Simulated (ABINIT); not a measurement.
# TiSeS (P3m1) in ABINIT: reference runs

How does TiSeS come out in PBE? The cell is run as given and disturbed.

All numbers are computed with ABINIT 10.8.3 (patched build); they aren't measurements. Logs are shortened: lines on timing, memory, paths and dates and some standing lists are left out, and cuts for length are marked. The log counts tension as positive stress, the text compression.

## (1) Starting point

The structure is trigonal, space group P3m1 (No. 156). Conventional cell: a = 3.488 Å, b = 3.488 Å, c = 6.182 Å, α = 90.00°, β = 90.00°, γ = 120.00°. Se (site symmetry 3m) has 3 Ti at 2.57 Å as nearest neighbours. Ti (site symmetry 3m) is surrounded by 3 S at 2.41 Å and 3 Se at 2.57 Å. Around S (site symmetry 3m) lie 3 Ti at 2.41 Å.

The cell comes from a database or a generator and needn't be the stable form of this composition.

## (2) Single point, PBE

Input file run.abi:

```
# Pseudopotentials
pp_dirpath "./"
pseudos "Se.GGA_PBE-JTH.xml, Ti.GGA_PBE-JTH.xml, S.GGA_PBE-JTH.xml"

# Structure
structure "poscar:POSCAR"
natom 3

# Plane-wave basis
ecut 20.0
pawecutdg 40.0

# k points
kptopt 1
ngkpt 9 9 5
nshiftk 1
shiftk 0.0 0.0 0.0

# Exchange and correlation
ixc 11

# Bands and occupations
nband 16
occopt 3
tsmear 0.05 eV

# SCF cycle
nstep 100
tolvrs 1.0e-9

# Output
iomode 3
prtwf 0
prtden 0
prteig 0
prtebands 0
```

Input file POSCAR:

```
TiSeS
1.0
    3.4882679803      0.0000000000      0.0000000000
   -1.7441339901      3.0209286861      0.0000000000
    0.0000000000      0.0000000000      6.1818937500
Se Ti S
1 1 1
Direct
    0.6666666667      0.3333333333      0.2432106800  Se
    0.3333333333      0.6666666667      0.9859768000  Ti
    0.0000000000      0.0000000000      0.7708135100  S
```

Potentials or basis: JTH PAW PBE v2.0.

Command:

```
$ abinit run.abi > log 2>&1
```

run.abo:

```text
.Version 10.8.3 of ABINIT
 Symmetries : space group P3 m 1 (#156); Bravais hP (primitive hexag.)
================================================================================
 Values of the parameters that define the memory need of the present run
     intxc =       0    ionmov =       0      iscf =      17    lmnmax =      18
     lnmax =       6     mgfft =      48  mpssoang =       3    mqgrid =    3326
     natom =       3  nloc_mem =       2    nspden =       1   nspinor =       1
    nsppol =       1      nsym =       6    n1xccc =       1    ntypat =       3
    occopt =       3   xclevel =       2
       mpw =        1901          nfft =       43200          nkpt =          50
 PAW method is used; the additional fine FFT grid is defined by:
   mgfftf=        72    nfftf =    115200
================================================================================
================================================================================

--------------------------------------------------------------------------------
------------- Echo of variables that govern the present computation ------------
--------------------------------------------------------------------------------
 -outvars: echo values of preprocessed input variables --------
            acell      1.0000000000E+00  1.0000000000E+00  1.0000000000E+00 Bohr
              amu      7.89600000E+01  4.78800000E+01  3.20660000E+01
             ecut      2.00000000E+01 Hartree
              ixc          11
         kptrlatt        9    0    0      0    9    0      0    0    5
          kptrlen      5.84104306E+01
            natom           3
            nband          16
            ngfft          30      30      48
          ngfftdg          40      40      72
             nkpt          50
            nstep         100
             nsym           6
           ntypat           3
           occopt           3
        pawecutdg      4.00000000E+01 Hartree
         pawxcdev           0
           prtden           0
        prtebands           0
           prteig           0
            prtwf           0
            rprim      6.5918711365E+00  0.0000000000E+00  0.0000000000E+00
                      -3.2959355682E+00  5.7087278626E+00  0.0000000000E+00
                       0.0000000000E+00  0.0000000000E+00  1.1682086127E+01
          spgroup         156
           tolvrs      1.00000000E-09
           tsmear      1.83746611E-03 Hartree
            typat      1  2  3
           useylm           1
           xangst      1.7441339903E+00  1.0069762286E+00  1.5035025826E+00
                       2.0774673980E-10  2.0139524573E+00  6.0952038176E+00
                       1.7441334890E-10 -1.0069751940E-10  4.7650872199E+00
            xcart      3.2959355686E+00  1.9029092874E+00  2.8412081108E+00
                       3.9258444178E-10  3.8058185749E+00  1.1518265897E+01
                       3.2959346212E-10 -1.9029073323E-10  9.0047098116E+00
             xred      6.6666666670E-01  3.3333333330E-01  2.4321068000E-01
                       3.3333333337E-01  6.6666666663E-01  9.8597680000E-01
                       3.3333336091E-11 -3.3333299084E-11  7.7081351000E-01
            znucl       34.00000   22.00000   16.00000

================================================================================

 chkinp: Checking input parameters for consistency.

================================================================================
== DATASET  1 ==================================================================

--- !DatasetInfo
iteration_state: {dtset: 1, }
dimensions: {natom: 3, nkpt: 50, mband: 16, nsppol: 1, nspinor: 1, nspden: 1, mpw: 1901, }
cutoff_energies: {ecut:  20.0, pawecutdg:  40.0, }
electrons: {nelect:   2.40000000E+01, charge:   0.00000000E+00, occopt:   3.00000000E+00, tsmear:   1.83746611E-03, }
meta: {optdriver: 0, ionmov: 0, optcell: 0, iscf: 17, paral_kgb: 0, }
...

 Exchange-correlation functional for the present dataset will be:
  GGA: Perdew-Burke-Ernzerhof functional - ixc=11
  J.P.Perdew, K.Burke, M.Ernzerhof, PRL 77, 3865 (1996)

 Real(R)+Recip(G) space primitive vectors, cartesian coordinates (Bohr,Bohr^-1):
 R(1)=  6.5918711  0.0000000  0.0000000  G(1)=  0.1517020  0.0875852  0.0000000
 R(2)= -3.2959356  5.7087279  0.0000000  G(2)=  0.0000000  0.1751704  0.0000000
 R(3)=  0.0000000  0.0000000 11.6820861  G(3)=  0.0000000  0.0000000  0.0856011
 Unit cell volume ucvol=  4.3961090E+02 bohr^3
 Angles (23,13,12)=  9.00000000E+01  9.00000000E+01  1.20000000E+02 degrees

 Coarse grid specifications (used for wave-functions):

 getcut: wavevector=  0.0000  0.0000  0.0000  ngfft=  30  30  48
         ecut(hartree)=     20.000   => boxcut(ratio)=   2.04099

 Fine grid specifications (used for densities):

[... 71 lines left out ...]
lattice_lengths: [   6.59187,    6.59187,   11.68209, ]
lattice_angles: [ 90.000,  90.000, 120.000, ] # degrees, (23, 13, 12)
lattice_volume:   4.3961090E+02
convergence: {deltae: -1.265E-11, res2:  3.910E-10, residm:  1.348E-04, diffor: null, }
etotal    :  -7.86864990E+01
entropy   :   0.00000000E+00
fermie    :   1.28934836E-01
cartesian_stress_tensor: # hartree/bohr^3
- [ -6.61895902E-06,  -1.23062577E-13,   0.00000000E+00, ]
- [ -1.23062577E-13,  -6.61895879E-06,   0.00000000E+00, ]
- [  0.00000000E+00,   0.00000000E+00,  -6.57731763E-05, ]
pressure_GPa:   7.7486E-01
xred      :
- [  6.6667E-01,   3.3333E-01,   2.4321E-01, Se]
- [  3.3333E-01,   6.6667E-01,   9.8598E-01, Ti]
- [  3.3333E-11,  -3.3333E-11,   7.7081E-01,  S]
cartesian_forces: # hartree/bohr
- [ -8.16959303E-29,   7.86119455E-29,   4.98831444E-03, ]
- [  8.16959303E-29,  -1.57223891E-29,  -3.05487308E-03, ]
- [ -1.12103877E-44,  -6.28895564E-29,  -1.93344136E-03, ]
force_length_stats: {min:   1.93344136E-03, max:   4.98831444E-03, mean:   3.32554296E-03, }
...

 Integrated electronic density in atomic spheres:
 ------------------------------------------------
 Atom  Sphere_radius  Integrated_density
    1        2.21132          3.96040844
    2        2.30803         10.12145678
    3        1.90380          3.60313582

================================================================================

 ----iterations are completed or convergence reached----

 Mean square residual over all n,k,spin=   37.327E-08; max=  13.482E-05
 reduced coordinates (array xred) for    3 atoms
       0.666666666700      0.333333333300      0.243210680000
       0.333333333367      0.666666666633      0.985976800000
       0.000000000033     -0.000000000033      0.770813510000
 rms dE/dt=  2.3990E-02; max dE/dt=  3.5730E-02; dE/dt below (all hartree)
    1       0.000000000000     -0.000000000000     -0.058230822216
    2       0.000000000000     -0.000000000000      0.035730387057
    3       0.000000000000     -0.000000000000      0.022629725115

 cartesian coordinates (angstrom) at end:
    1      1.74413399034108     1.00697622859930     1.50350258262525
    2      0.00000000020775     2.01395245729930     6.09520381756500
    3      0.00000000017441    -0.00000000010070     4.76508721988456

 cartesian forces (hartree/bohr) at end:
    1     -0.00000000000000     0.00000000000000     0.00498831443581
    2      0.00000000000000    -0.00000000000000    -0.00305487307806
    3     -0.00000000000000    -0.00000000000000    -0.00193344135776
 frms,max,avg= 2.0535532E-03 4.9883144E-03   0.000E+00  0.000E+00 -3.689E-06 h/b

 cartesian forces (eV/Angstrom) at end:
    1     -0.00000000000000     0.00000000000000     0.25650944168547
    2      0.00000000000000    -0.00000000000000    -0.15708788965793
    3     -0.00000000000000    -0.00000000000000    -0.09942155202754
 frms,max,avg= 1.0559795E-01 2.5650944E-01   0.000E+00  0.000E+00 -1.897E-04 e/A
 length scales=  1.000000000000  1.000000000000  1.000000000000 bohr
              =  0.529177210544  0.529177210544  0.529177210544 angstroms
 Fermi (or HOMO) energy (hartree) =   0.12893   Average Vxc (hartree)=  -0.35669
 Eigenvalues (hartree) for nkpt=  50  k points:
 kpt#   1, nband= 16, wtk=  0.00247, kpt=  0.0000  0.0000  0.0000 (reduced coord)
  -1.99156   -1.11776   -1.11708   -1.11708   -0.37895   -0.32933   -0.05971    0.02568
   0.02568    0.11029    0.13887    0.13887    0.14302    0.14302    0.16124    0.25537
      occupation numbers for kpt#   1
   2.00000    2.00000    2.00000    2.00000    2.00000    2.00000    2.00000    2.00000
   2.00000    1.99992    0.00891    0.00891    0.00094    0.00094    0.00000    0.00000
 prteigrs : prtvol=0 or 1, do not print more k-points.

--- !EnergyTerms
iteration_state     : {dtset: 1, }
comment             : Components of total free energy in Hartree
kinetic             :  1.55440794884625E+01
hartree             :  2.58286110700023E+01
xc                  : -1.32659439069373E+01
Ewald energy        : -4.64382390876396E+01
psp_core            :  3.27152913073922E+00
local_psp           : -6.88843221106183E+01
PAW spherical_terms :  5.25796702128585E+00
internal            : -7.86863183947053E+01
'-kT*entropy'       : -1.83340238345184E-04
total_energy        : -7.86865017349436E+01
total_energy_eV     : -2.14116879105461E+03
...

--- !EnergyTermsDC
iteration_state     : {dtset: 1, }
comment             : '"Double-counting" decomposition of free energy'
band_energy         : -1.17350480136042E+01
Ewald energy        : -4.64382390876396E+01
psp_core            :  3.27152913073922E+00
xc_dc               : -2.80835548176403E+01
PAW spherical_terms :  4.29899714218651E+00
internal            : -7.86863156459584E+01
'-kT*entropy'       : -1.83340238345184E-04
total_energy_dc     : -7.86864989861967E+01
total_energy_dc_eV  : -2.14116871625739E+03
...

--- !EnergyTermsWithPAWCore
iteration_state     : {dtset: 1, }
comment             : 'Components of total free energy, including PAW core contributions'
Total energy        : -3.68323285621764E+03
Total energy DC     : -3.68323285346889E+03
Total energy (eV)   : -1.00225871884426E+05
Total energy DC (eV): -1.00225871809629E+05
...

 Cartesian components of stress tensor (hartree/bohr^3)
  sigma(1 1)= -6.61895902E-06  sigma(3 2)=  0.00000000E+00
  sigma(2 2)= -6.61895879E-06  sigma(3 1)=  0.00000000E+00
  sigma(3 3)= -6.57731763E-05  sigma(2 1)= -1.23062577E-13

-Cartesian components of stress tensor (GPa)         [Pressure=  7.7486E-01 GPa]
- sigma(1 1)= -1.94736498E-01  sigma(3 2)=  0.00000000E+00
- sigma(2 2)= -1.94736491E-01  sigma(3 1)=  0.00000000E+00
- sigma(3 3)= -1.93511366E+00  sigma(2 1)= -3.62062601E-09

== END DATASET(S) ==============================================================
================================================================================

 -outvars: echo values of variables after computation  --------
            acell      1.0000000000E+00  1.0000000000E+00  1.0000000000E+00 Bohr
           etotal     -7.8686498986E+01
            fcart     -8.1695930257E-29  7.8611945545E-29  4.9883144358E-03
                       8.1695930257E-29 -1.5722389110E-29 -3.0548730781E-03
                      -1.1210387715E-44 -6.2889556435E-29 -1.9334413578E-03
            rprim      6.5918711365E+00  0.0000000000E+00  0.0000000000E+00
                      -3.2959355682E+00  5.7087278626E+00  0.0000000000E+00
                       0.0000000000E+00  0.0000000000E+00  1.1682086127E+01
           strten     -6.6189590228E-06 -6.6189587883E-06 -6.5773176282E-05
                       0.0000000000E+00  0.0000000000E+00 -1.2306257688E-13
           xangst      1.7441339903E+00  1.0069762286E+00  1.5035025826E+00
                       2.0774673980E-10  2.0139524573E+00  6.0952038176E+00
                       1.7441334890E-10 -1.0069751940E-10  4.7650872199E+00
             xred      6.6666666670E-01  3.3333333330E-01  2.4321068000E-01
                       3.3333333337E-01  6.6666666663E-01  9.8597680000E-01
                       3.3333336091E-11 -3.3333299084E-11  7.7081351000E-01
 Calculation completed.
```

It took 78 s on 1 thread of Arm Neoverse V1, shared host; peak memory 0.16 GiB.

What came out:

```
Free energy                                           : -2141.1687 eV
Pressure                                              : 0.8 GPa
Largest force                                         : 0.257 eV/Å
Band gap on the k mesh                                : none (metal or under the smearing width)
Valence electrons inside the program's atomic spheres : Se 3.96; Ti 10.12; S 3.60
```

Forces in eV/Å, atoms in the order of the input:
```
Se   0.000  0.000  0.257
Ti   0.000  0.000 -0.157
S    0.000  0.000 -0.099
```

Caveat: this functional lacks dispersion, which binds the layers, so the pressure and a relaxed spacing across them are unreliable.

## (3) Single point, PBE (atoms moved at random, drawn with an rms of 0.05 Å)

Changes to run.abi since step 2:

```diff
@@ -5,4 +5,18 @@
 # Structure
-structure "poscar:POSCAR"
+acell 6.5918711321 6.5918711319 11.682086119
+rprim
+     1.0000000000     0.0000000000     0.0000000000
+    -0.5000000000     0.8660254038     0.0000000000
+     0.0000000000     0.0000000000     1.0000000000
+ntypat 3
+znucl 34 22 16
 natom 3
+typat 1 2 3
+xred
+     0.6671300000     0.3216940000     0.2439620000
+     0.3251480000     0.6568700000     0.9934580000
+     0.0138260000     0.0243400000     0.7710970000
+chkprim 0
+chksymtnons 0
+tolsym 1.0e-6
 
@@ -24,3 +38,3 @@
 occopt 3
-tsmear 0.05 eV
+tsmear 0.00183747
```

Potentials or basis: JTH PAW PBE v2.0.

Command:

```
$ abinit run.abi > log 2>&1
```

It took 4.3 min on 1 thread of Arm Neoverse V1, shared host; peak memory 0.31 GiB.

The run converged. Its results:

```yaml
Free_energy: -2141.1250 eV
Pressure: 1.0 GPa
Largest_force: 0.666 eV/Å
Band_gap_on_the_k_mesh: none (metal or under the smearing width)
Valence_electrons_inside_the_program's_atomic_spheres: Se 3.98; Ti 10.13; S 3.58
```

Forces on the atoms (eV/Å):
```
Se  -0.084  0.250  0.541
Ti   0.068  0.214 -0.627
S    0.017 -0.464  0.085
```

Stress tensor (GPa, compression positive):
```
-0.31  0.13 -0.37
 0.13  1.05  2.47
-0.37  2.47  2.32
```

Levels at points of the mesh, in eV from the Fermi level:
```tsv
k point	band 8	band 9	band 10	band 11	band 12	band 13	band 14	band 15	band 16
(0.00, 0.00, 0.00)	-2.75	-2.63	-0.41	0.11	0.15	0.51	0.57	0.84	3.36
```

## (4) Equation of state, PBE

Changes to run.abi since step 3:

```diff
@@ -1 +1,12 @@
+# Datasets: one volume each
+ndtset 7
+getwfk -1
+scalecart1 3*0.9795861087
+scalecart2 3*0.9864848297
+scalecart3 3*0.9932883884
+scalecart4 3*1.0000000000
+scalecart5 3*1.0066227096
+scalecart6 3*1.0131594038
+scalecart7 3*1.0196128224
+
 # Pseudopotentials
@@ -15,8 +26,5 @@
 xred
-     0.6671300000     0.3216940000     0.2439620000
-     0.3251480000     0.6568700000     0.9934580000
-     0.0138260000     0.0243400000     0.7710970000
-chkprim 0
-chksymtnons 0
-tolsym 1.0e-6
+     0.6666666667     0.3333333333     0.2432106800
+     0.3333333333     0.6666666667     0.9859768000
+     0.0000000000     0.0000000000     0.7708135100
 
@@ -38,3 +46,3 @@
 occopt 3
-tsmear 0.00183747
+tsmear 0.05 eV
 
@@ -46,3 +54,3 @@
 iomode 3
-prtwf 0
+prtwf 1
 prtden 0
```

Potentials or basis: JTH PAW PBE v2.0.

Command:

```
$ abinit run.abi > log 2>&1
```

run.abo:

```text
.Version 10.8.3 of ABINIT
 DATASET    1 : space group P3 m 1 (#156); Bravais hP (primitive hexag.)
================================================================================
 Values of the parameters that define the memory need for DATASET  1.
     intxc =       0    ionmov =       0      iscf =      17    lmnmax =      18
     lnmax =       6     mgfft =      48  mpssoang =       3    mqgrid =    3259
     natom =       3  nloc_mem =       2    nspden =       1   nspinor =       1
    nsppol =       1      nsym =       6    n1xccc =       1    ntypat =       3
    occopt =       3   xclevel =       2
       mpw =        1793          nfft =       34992          nkpt =          50
 PAW method is used; the additional fine FFT grid is defined by:
   mgfftf=        72    nfftf =    115200
================================================================================
================================================================================
[... 71 lines left out ...]
 DATASET    7 : space group P3 m 1 (#156); Bravais hP (primitive hexag.)
================================================================================
[... 1702 lines left out ...]
            fcart4    -1.2935188966E-28  9.8264931997E-29  4.9867584504E-03
[... 52 lines left out ...]
           xangst3     1.7324280393E+00  1.0002177946E+00  1.4934116562E+00
                       2.0828424102E-10  2.0004355893E+00  6.0542951728E+00
                       1.7324211300E-10 -1.0002167670E-10  4.7331058020E+00
           xangst4     1.7441339892E+00  1.0069762279E+00  1.5035025816E+00
                       2.0969169809E-10  2.0139524559E+00  6.0952038134E+00
                       1.7441302605E-10 -1.0069785473E-10  4.7650872166E+00
           xangst5     1.7556848821E+00  1.0136451391E+00  1.5134598426E+00
                       2.1108035616E-10  2.0272902782E+00  6.1355705782E+00
                       1.7556843774E-10 -1.0136440977E-10  4.7966450055E+00
           xangst6     1.7670857526E+00  1.0202274347E+00  1.5232877792E+00
                       2.1245118375E-10  2.0404548696E+00  6.1754130616E+00
                       1.7670858986E-10 -1.0202275192E-10  4.8277929235E+00
           xangst7     1.7783413793E+00  1.0267258738E+00  1.5329905107E+00
                       2.1380441989E-10  2.0534517478E+00  6.2147479633E+00
                       1.7783415263E-10 -1.0267259589E-10  4.8585440259E+00
             xred      6.6666666670E-01  3.3333333330E-01  2.4321068000E-01
                       3.3333333337E-01  6.6666666663E-01  9.8597680000E-01
                       3.3333336091E-11 -3.3333299084E-11  7.7081351000E-01
 Calculation completed.
```

Wall time 6.6 min (1 thread of Arm Neoverse V1, shared host); peak memory 0.2 GiB.

What came out:

- Equilibrium volume: 21.93 Å³/atom
- Bulk modulus at fixed shape and positions: 82 GPa
- Pressure derivative of the bulk modulus: 3.9

Energy against volume, from the lowest point:
| volume (Å³/atom) | energy (meV/atom) |
| --- | --- |
| 20.412 | 29.71 |
| 20.846 | 14.36 |
| 21.280 | 4.58 |
| 21.715 | 0.00 |
| 22.149 | 0.04 |
| 22.583 | 4.20 |
| 23.017 | 12.28 |

Caveat: pressures at fixed basis lie under the slope of the energies; the cell was scaled at fixed shape and fractional positions, which overstates the stiffness of a crystal with free parameters, most of all of layers and chains; this functional lacks dispersion, which binds the layers, so the pressure and a relaxed spacing across them are unreliable.

## (5) Summary

```csv
task,cell,gap on the mesh (eV),pressure (GPa),largest force (eV/Å)
single point,as given,none,0.8,0.26
single point,"atoms moved at random, drawn with an rms of 0.05 Å",none,1.0,0.67
equation of state,as given,-,-,-
```

Alike in all rows: level PBE; potentials or basis JTH PAW PBE v2.0; no spin polarisation; k mesh 9 × 9 × 5; cutoff (eV) 544; smearing fermi-dirac 0.05 eV.

Caveats: this functional lacks dispersion, which binds the layers, so the pressure and a relaxed spacing across them are unreliable (some runs); pressures at fixed basis lie under the slope of the energies (some runs); the cell was scaled at fixed shape and fractional positions, which overstates the stiffness of a crystal with free parameters, most of all of layers and chains (some runs).

Total energies depend on the potentials used, so only differences within one code and one set of settings carry meaning.
